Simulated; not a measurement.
Input for the program (plane-wave DFT, PAW):

```yaml
crystal:
  lattice:
    - [0.0, 2.93789936, 2.93789936]
    - [2.98129436, 0.0, 2.93789936]
    - [2.98129436, 2.93789936, 0.0]
  atoms:
    - { symbol: "Y", position: [0.0, 0.0, 0.0] }
    - { symbol: As, position: [0.5, 0.5, 0.5] }
basis:
  ecutwfc: 420
kpoints:
  mp_grid: { grid: [12, 12, 12] }
hamiltonian:
  xc: pbe
scf:
  occupations: { method: gaussian, width: 0.1 }
output:
  forces: true
  stress: true
  eigenvalues: true
```

It can be run as
```bash
dft run input.yaml --threads 1 --pin off --backend cpu --events-out ev --progress --plain --runs-dir out  # memory cap (--max-ram) not shown
```

Computed with DFT PBE, scalar-relativistic, plane waves, PAW.

From the run's log, abridged (iterations and final results):

```
SCF iter   1: F=—  HF=-8707.924445 eV  |F-HF|=—  |Δ(HF+E_count)|=         —  Δρ=7.17e-4  dr2=3.19e-4  ethr=1.77e-3  ⟨swp⟩=5.9  Hψ=12814  notcnv=0
SCF iter   2: F=—  HF=-8707.923854 eV  |F-HF|=—  |Δ(HF+E_count)|=   5.91e-4  Δρ=3.71e-4  dr2=5.37e-5  ethr=1.23e-6  ⟨swp⟩=2.3  Hψ=6170  notcnv=0
SCF iter   3: F=—  HF=-8707.923874 eV  |F-HF|=—  |Δ(HF+E_count)|=   2.00e-5  Δρ=1.64e-4  dr2=1.19e-5  ethr=2.07e-7  ⟨swp⟩=2.0  Hψ=4703  notcnv=0
SCF iter   4: F=—  HF=-8707.923877 eV  |F-HF|=—  |Δ(HF+E_count)|=   2.89e-6  Δρ=5.15e-5  dr2=1.05e-6  ethr=4.56e-8  ⟨swp⟩=2.0  Hψ=4677  notcnv=0
SCF iter   5: F=—  HF=-8707.923878 eV  |F-HF|=—  |Δ(HF+E_count)|=   6.14e-7  Δρ=1.51e-5  dr2=1.47e-7  ethr=4.05e-9  ⟨swp⟩=3.0  Hψ=4907  notcnv=0
SCF iter   6: F=-8707.923878 eV  HF=-8707.923878 eV  |F-HF|=3.09e-11  |Δ(HF+E_count)|=   1.85e-8  Δρ=2.84e-6  dr2=3.19e-9  ethr=3.85e-10  ⟨swp⟩=4.1  Hψ=8558  notcnv=0
SCF 1 converged in 6 iterations: F = -8707.923878 eV  dr2 = 3.19e-9
SCF converged after 6 iterations
Free energy (F): -8707.923878 eV
Harris-Foulkes:  -8707.923878 eV  (|F-HF|=3.09e-11)
Internal energy: -8707.922461 eV  (E = F + TS)
E sigma→0 (E₀):  -8707.923170 eV
Entropy (-TS):   -0.001417 eV (-0.708 meV/atom)
Fermi energy:    9.997640 eV
--- Per-component energies (eV) ---
  E_band       = -338.091861
  E_kinetic    = 407.813612
  E_local      = -2391.745730  (includes V_loc(G=0)·N_el)
  E_nonlocal   = -621.302693
  E_hartree    = 1183.991351
  E_xc         = -253.402528
  E_vxc        = -279.502510  (∫ρ·V_xc dr)
  E_paw        = -4660.598457  (= ΣΔE_a)
  E_vpaw       = 178.660560  (= ΣTr[D̂ρ^β])
  E_aug_tail   = 0.000011  (compensation charges beyond the density's cutoff)
  E_ewald      = -2372.678027
  E_smearing   = -0.001417  (= −TS)
--- Forces (eV/Å), atoms counted from 1 ---
  atom   1  Y      0.00000000     0.00000000     0.00000000
  atom   2  As     0.00000000     0.00000000     0.00000000
--- Stress (GPa, compression-positive) ---
       -4.004536       0.000000       0.000000
        0.000000      -2.223337       0.000000
        0.000000       0.000000      -2.223337
  P = ⅓ Tr σ = -2.8171 GPa (-28.171 kbar)
--- Band table (eV; the first three rows and the last of 163) ---
  k-point 0: bands = ["-32.6656", "-24.4477", "-24.4442", "-24.4345", "-24.4345", "-24.4312", "-12.6013", "-12.5927", "-12.5927", "-0.8317", "10.3519", "10.3808", "10.3808", "11.2747", "11.3793", "11.3793", "11.9736"]
  k-point 1: bands = ["-32.6649", "-24.4477", "-24.4443", "-24.4345", "-24.4345", "-24.4311", "-12.6086", "-12.5977", "-12.5933", "-0.7624", "9.6715", "9.9580", "9.9822", "11.4521", "11.5179", "11.5817", "12.4452"]
  k-point 2: bands = ["-32.6632", "-24.4478", "-24.4444", "-24.4344", "-24.4344", "-24.4310", "-12.6381", "-12.6015", "-12.5948", "-0.5652", "8.5599", "9.3265", "9.3487", "11.7392", "11.7710", "11.8026", "13.4133"]
  k-point 162: bands = ["-32.6532", "-24.4477", "-24.4431", "-24.4342", "-24.4342", "-24.4300", "-12.6879", "-12.6879", "-12.6561", "0.2495", "7.6486", "7.6486", "7.7666", "12.5233", "12.5233", "13.5719", "14.2205"]
```

The calculation finished and met its thresholds.

Time and hardware: the PBE single point behind this (2 atoms in its input) took 8 s on one thread (processor not recorded). The program was a development build.
